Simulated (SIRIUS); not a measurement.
# ZrN (Fm-3m) in SIRIUS: equation of state

How stiff is ZrN in PBEsol, and what volume does it want? The cell is scaled to several volumes.

All numbers are computed with SIRIUS 7.10.0; they aren't measurements. Logs are shortened: lines on timing, memory, paths and dates and some standing lists are left out, and cuts for length are marked. The log counts tension as positive stress, the text compression.

## 1. The crystal as given

Symmetry: Fm-3m, No. 225, cubic system. Conventional cell: a = 4.600 Å, b = 4.600 Å, c = 4.600 Å, α = 90.00°, β = 90.00°, γ = 90.00°. Zr (site symmetry m-3m) is surrounded by 6 N at 2.30 Å. N (site symmetry m-3m) is surrounded by 6 Zr at 2.30 Å.

## 2. Single point, PBEsol, 11.44 Å³/atom (volume scaled by 0.94)

Contents of sirius.json:

```json
{
  "control": {
    "processing_unit": "cpu",
    "verbosity": 2,
    "num_bands_to_print": 16,
    "print_forces": true,
    "print_stress": true
  },
  "parameters": {
    "electronic_structure_method": "pseudopotential",
    "xc_functionals": ["XC_GGA_X_PBE_SOL", "XC_GGA_C_PBE_SOL"],
    "gk_cutoff": 9.2,
    "pw_cutoff": 18.4,
    "ngridk": [10, 10, 10],
    "shiftk": [0, 0, 0],
    "smearing": "fermi_dirac",
    "smearing_width": 0.0018374661,
    "num_bands": 16,
    "num_mag_dims": 0,
    "num_dft_iter": 100,
    "energy_tol": 1e-08,
    "density_tol": 1e-06
  },
  "iterative_solver": {
    "type": "davidson",
    "min_tolerance": 1e-09,
    "tolerance_scale": [0.1, 0.25]
  },
  "mixer": {
    "type": "anderson",
    "beta": 0.7,
    "max_history": 8
  },
  "settings": {
    "tol_ne": 1e-10,
    "pseudo_grid_cutoff": 6.5
  },
  "unit_cell": {
    "lattice_vectors": [
      [0.0, 0.707106781187, 0.707106781187],
      [0.707106781187, 0.0, 0.707106781187],
      [0.707106781187, 0.707106781187, 0.0]
    ],
    "lattice_vectors_scale": 6.0212175493,
    "atom_coordinate_units": "lattice",
    "atom_types": ["Zr", "N"],
    "atom_files": {
      "N": "N.json",
      "Zr": "Zr.json"
    },
    "atoms": {
      "Zr": [
        [0.5, 0.5, 0.5]
      ],
      "N": [
        [0.0, 0.0, 0.0]
      ]
    }
  }
}
```

Potentials or basis: PseudoDojo 0.4.1 PBEsol standard (scalar relativistic).

On the command line:

```sh
$ upf_to_json N.upf
$ upf_to_json Zr.upf
$ OMP_NUM_THREADS=1 sirius.scf --input=sirius.json --output=out.json --task=0
```

Output:

```text
[info] SIRIUS version : 7.10.0
[info] number of MPI ranks           : 1
[info] MPI grid                      : 1 1
[info] maximum number of OMP threads : 1
[fft] FFT context for density and potential
[fft] =====================================
[fft]   comm size                             : 1
[fft]   plane wave cutoff                     : 18.4
[fft]   grid size                             : 40 40 40   total : 64000
[fft]   grid limits                           : -19 20   -19 20   -19 20
[fft]   number of G-vectors within the cutoff : 8181
[fft]   local number of G-vectors             : 8181
[fft]   number of G-shells                    : 470
[fft] FFT context for coarse grid
[fft] =====================================
[fft]   comm size                             : 1
[fft]   plane wave cutoff                     : 18.4
[fft]   grid size                             : 40 40 40   total : 64000
[fft]   grid limits                           : -19 20   -19 20   -19 20
[fft]   number of G-vectors within the cutoff : 8181
[fft]   local number of G-vectors             : 8181
[fft]   number of G-shells                    : 470
[unit cell] lattice vectors
[unit cell]   a1 :       0.0000000000      4.2576437601      4.2576437601
[unit cell]   a2 :       4.2576437601      0.0000000000      4.2576437601
[unit cell]   a3 :       4.2576437601      4.2576437601      0.0000000000
[unit cell] reciprocal lattice vectors
[unit cell]   b1 :      -0.7378711866      0.7378711866      0.7378711866
[unit cell]   b2 :       0.7378711866     -0.7378711866      0.7378711866
[unit cell]   b3 :       0.7378711866      0.7378711866     -0.7378711866
[unit cell] unit cell volume :       154.36113329 [a.u.^3]
[unit cell] 1/sqrt(omega)    :         0.08048798
[unit cell] MT volume        :         0.00000000 ( 0.00%)
[unit cell] IT volume        :       154.36113329 (100.00%)
[unit cell] number of atom types : 2
[unit cell] type id : 0 symbol : Zr mt_radius :  16.030000 num_atoms : 1
[unit cell] type id : 1 symbol :  N mt_radius :  10.570000 num_atoms : 1
[unit cell] total number of atoms : 2
[unit cell] number of symmetry classes : 2
[unit cell] number of PAW atoms : 0
[unit cell] atom id  type id  class id             position                      vector_field
[unit cell] ------------------------------------------------------------------------------------------
[unit cell]      0        0        0      0.50000   0.50000   0.50000      0.00000   0.00000   0.00000
[unit cell]      1        1        1      0.00000   0.00000   0.00000      0.00000   0.00000   0.00000
[unit cell] atom id         position (Cartesian, a.u.)
[unit cell] ---------------------------------------------
[unit cell]      0       4.257644    4.257644    4.257644
[unit cell]      1       0.000000    0.000000    0.000000
[unit cell] class id : 0 atom id : 0
[unit cell] class id : 1 atom id : 1
[unit cell] minimum bond length:     4.257644
[unit cell] total number of pseudo wave-functions: 14
[sym] space group number   : 225
[sym] international symbol : Fm-3m
[sym] Hall symbol          : -F 4 2 3
[sym] space group transformation matrix :
[sym]   0.0000  0.5000  0.5000
[sym]   0.5000  0.0000  0.5000
[sym]   0.5000  0.5000  0.0000
[sym] space group origin shift :
[sym]   0.0000  0.0000 -0.0000
[sym] number of space group operations  : 48
[... 210 lines left out ...]
[diagonalize] average number of iterations: 2.82979
[find] Total energy                   :     -61.07418552 (Ha),    -122.14837104 (Ry)
[find] Free energy (E-TS)             :     -61.07439450 (Ha),    -122.14878899 (Ry)
[find] band gap (eV)                  :       0.00000000
[find] Efermi                         :       0.68750541
[find] iteration : 3, RMS : 2.287735621704e-03, energy difference : 2.742180220849e-05
[find] Hartree energy of density residual : 3.146720348236e-04
[find] | SCF iteration   4 out of 100|
[diagonalize] iterative solver tolerance (occupied, empty): 3.76555e-05 3.76555e-05
[... 47 lines left out ...]
[find] Free energy (E-TS)             :     -61.07446506 (Ha),    -122.14893012 (Ry)
[find] band gap (eV)                  :       0.00000000
[find] Efermi                         :       0.68641880
[find] iteration : 9, RMS : 4.319856087786e-06, energy difference : 2.731547965595e-08
[find] Hartree energy of density residual : 4.112629679265e-10
[find] | SCF iteration  10 out of 100|
[diagonalize] iterative solver tolerance (occupied, empty): 9.19323e-09 9.19323e-09
[diagonalize] average number of iterations: 2.68085
[find] Total energy                   :     -61.07424892 (Ha),    -122.14849784 (Ry)
[find] Free energy (E-TS)             :     -61.07446506 (Ha),    -122.14893012 (Ry)
[find] band gap (eV)                  :       0.00000000
[find] Efermi                         :       0.68641426
[find] iteration : 10, RMS : 3.442152195502e-07, energy difference : 3.636351664227e-09
[find] Hartree energy of density residual : 9.799758368193e-12
[find] bands are converged : true
[find] iterative solver converged : false
[find] +------------------------------+
[find] | SCF iteration  11 out of 100|
[find] +------------------------------+
[diagonalize] iterative solver tolerance (occupied, empty): 2.29831e-09 2.29831e-09
[diagonalize] average number of iterations: 3.23404
[diagonalize] Lowest band energies
[diagonalize] ik:    0   -1.127538   -0.304005   -0.304005   -0.304005    0.081099    0.585480    0.585480    0.585480    0.668959    0.668959    0.668959    0.747659    0.747659    0.808371    1.025775    1.551049
[diagonalize] ik:    1   -1.126913   -0.309659   -0.304397   -0.304397    0.089626    0.555248    0.564023    0.564023    0.679494    0.680492    0.680492    0.775816    0.775816    0.829271    1.052179    1.472486
[diagonalize] ik:    2   -1.125266   -0.323644   -0.305415   -0.305415    0.111749    0.499567    0.526297    0.526297    0.697554    0.708738    0.708738    0.837185    0.837185    0.874290    1.114981    1.378326
[diagonalize] ik:    3   -1.123206   -0.339598   -0.306658   -0.306658    0.139517    0.446315    0.493868    0.493868    0.726447    0.748515    0.748515    0.905664    0.905664    0.908991    1.161081    1.285225
[diagonalize] ik:    4   -1.121519   -0.351646   -0.307651   -0.307651    0.163510    0.407309    0.473042    0.473042    0.769632    0.789122    0.789122    0.898712    0.964288    0.964288    1.175153    1.192398
[diagonalize] ...
[diagonalize] ik:   42   -1.118996   -0.335609   -0.334752   -0.316321    0.130343    0.464071    0.503737    0.507945    0.697788    0.769507    0.844774    0.885770    0.935450    1.116179    1.122454    1.147747
[diagonalize] ik:   43   -1.118730   -0.342933   -0.322442   -0.320984    0.107640    0.515664    0.523472    0.532609    0.613676    0.835905    0.847864    0.866783    0.899343    1.055116    1.081094    1.252136
[diagonalize] ik:   44   -1.119262   -0.339840   -0.327181   -0.317520    0.129981    0.466526    0.500411    0.509477    0.689137    0.775672    0.851286    0.868132    0.941370    1.074290    1.134069    1.174238
[diagonalize] ik:   45   -1.118917   -0.337286   -0.330666   -0.319432    0.129483    0.467461    0.505673    0.505695    0.726526    0.730569    0.858761    0.882382    0.929260    1.115615    1.130016    1.159795
[diagonalize] ik:   46   -1.118712   -0.336797   -0.328975   -0.322713    0.122674    0.484894    0.509795    0.509827    0.685173    0.765526    0.867044    0.871362    0.918097    1.110679    1.119951    1.181294
[find] Charges and magnetic moments
[find] --------------------------------------------------------------------------------
[find] total charge          : 17.000000
[find] Energy
[find] --------------------------------------------------------------------------------
[find] valence_eval_sum               :      -0.32756603
[find] <rho|V^{XC}>                   :     -11.82696828
[find] <rho|E^{XC}>                   :     -13.10226416
[find] <mag|B^{XC}>                   :       0.00000000
[find] <rho|V^{H}>                    :      12.59174917
[find] one-electron contribution      :      -1.09234693 (Ha),      -2.18469386 (Ry)
[find] hartree contribution           :       6.29587459
[find] xc contribution                :     -13.10226416
[find] ewald contribution             :     -53.17551724
[find] PAW contribution               :       0.00000000
[find] smearing (-TS)                 :      -0.00021614
[find] SCF correction                 :       0.00000483
[find] Total energy                   :     -61.07424892 (Ha),    -122.14849784 (Ry)
[find] Free energy (E-TS)             :     -61.07446506 (Ha),    -122.14893012 (Ry)
[find] band gap (eV)                  :       0.00000000
[find] Efermi                         :       0.68641354
[find] iteration : 11, RMS : 4.351060287324e-07, energy difference : -9.568879022481e-11
[find] Hartree energy of density residual : 9.189964944492e-12
[find] bands are converged : true
[find] iterative solver converged : true
[find] converged after 12 SCF iterations!
[find] Charges and magnetic moments
[find] --------------------------------------------------------------------------------
[find] total charge          : 17.000000
[find] Energy
[find] --------------------------------------------------------------------------------
[find] valence_eval_sum               :      -0.32756603
[find] <rho|V^{XC}>                   :     -11.82696828
[find] <rho|E^{XC}>                   :     -13.10226416
[find] <mag|B^{XC}>                   :       0.00000000
[find] <rho|V^{H}>                    :      12.59174917
[find] one-electron contribution      :      -1.09234693 (Ha),      -2.18469386 (Ry)
[find] hartree contribution           :       6.29587459
[find] xc contribution                :     -13.10226416
[find] ewald contribution             :     -53.17551724
[find] PAW contribution               :       0.00000000
[find] smearing (-TS)                 :      -0.00021614
[find] SCF correction                 :       0.00000483
[find] Total energy                   :     -61.07424892 (Ha),    -122.14849784 (Ry)
[find] Free energy (E-TS)             :     -61.07446506 (Ha),    -122.14893012 (Ry)
[find] band gap (eV)                  :       0.00000000
[find] Efermi                         :       0.68641354
[ground_state] === stress tensor components [kbar] ===
[ground_state] === stress_kin ===
[ground_state] -27476.716013   -0.000000   -0.000000
[ground_state]    -0.000000-27476.716013    0.000000
[ground_state]    -0.000000    0.000000-27476.716013
[ground_state] === stress_har ===
[ground_state] -3999.949063   -0.000000    0.000000
[ground_state]    -0.000000-3999.949063    0.000000
[ground_state]     0.000000    0.000000-3999.949063
[ground_state] === stress_ewald ===
[ground_state] 33783.925877    0.000000   -0.000000
[ground_state]     0.00000033783.925877   -0.000000
[ground_state]    -0.000000   -0.00000033783.925877
[ground_state] === stress_vloc ===
[ground_state]  3173.382941    0.000000   -0.000000
[ground_state]     0.000000 3173.382941   -0.000000
[ground_state]    -0.000000   -0.000000 3173.382941
[ground_state] === stress_xc ===
[ground_state] -2359.622823   -0.000000    0.000000
[ground_state]    -0.000000-2359.622823    0.000000
[ground_state]     0.000000    0.000000-2359.622823
[ground_state] === stress_core ===
[ground_state]  9035.758094    0.000000   -0.000000
[ground_state]     0.000000 9035.758094   -0.000000
[ground_state]    -0.000000   -0.000000 9035.758094
[ground_state] === stress_nonloc ===
[ground_state] -12247.570788   -0.000000    0.000000
[ground_state]    -0.000000-12247.570788    0.000000
[ground_state]     0.000000    0.000000-12247.570788
[ground_state] === stress_us_nl ===
[ground_state] -12247.570788   -0.000000    0.000000
[ground_state]    -0.000000-12247.570788    0.000000
[ground_state]     0.000000    0.000000-12247.570788
[ground_state] === stress_total ===
[ground_state]   -90.791776   -0.000000   -0.000000
[ground_state]    -0.000000  -90.791776    0.000000
[ground_state]    -0.000000    0.000000  -90.791776
[ground_state] ==== total Forces in Ha/bohr =====
[ground_state] atom:    0, force:       0.0000000      0.0000000      0.0000000
[... 14 lines left out ...]
[ground_state] atom:    0, force:       0.0000000      0.0000000      0.0000000
[ground_state] atom:    1, force:       0.0000000      0.0000000      0.0000000
[~DFT_ground_state] local op. applied: 21066
[~DFT_ground_state] evp. work count: 5441.21
[~DFT_ground_state] number of iterative solver steps: 1486
```

Run time: 35 s. Hardware: 1 thread of Arm Neoverse V2, shared host; peak memory 0.32 GiB.

What came out:

* Free energy: -1661.9209 eV
* Pressure: 9.1 GPa
* Band gap on the k mesh: none (metal or under the smearing width)

## 3. Single point, PBEsol, 11.68 Å³/atom (volume scaled by 0.96)

Edit sirius.json of step 2 so:

```diff
@@ -43,3 +43,3 @@
     ],
-    "lattice_vectors_scale": 6.0212175493,
+    "lattice_vectors_scale": 6.0636218871,
     "atom_coordinate_units": "lattice",
```

Potentials or basis: PseudoDojo 0.4.1 PBEsol standard (scalar relativistic).

On the command line:

```sh
$ upf_to_json N.upf
$ upf_to_json Zr.upf
$ OMP_NUM_THREADS=1 sirius.scf --input=sirius.json --output=out.json --task=0
```

Run time: 36 s. Hardware: 1 thread of Arm Neoverse V2, shared host; peak memory 0.33 GiB.

It converged, with:

* Free energy: -1661.9389 eV
* Pressure: 2.9 GPa
* Band gap on the k mesh: none (metal or under the smearing width)

[end of part 1 of 2]
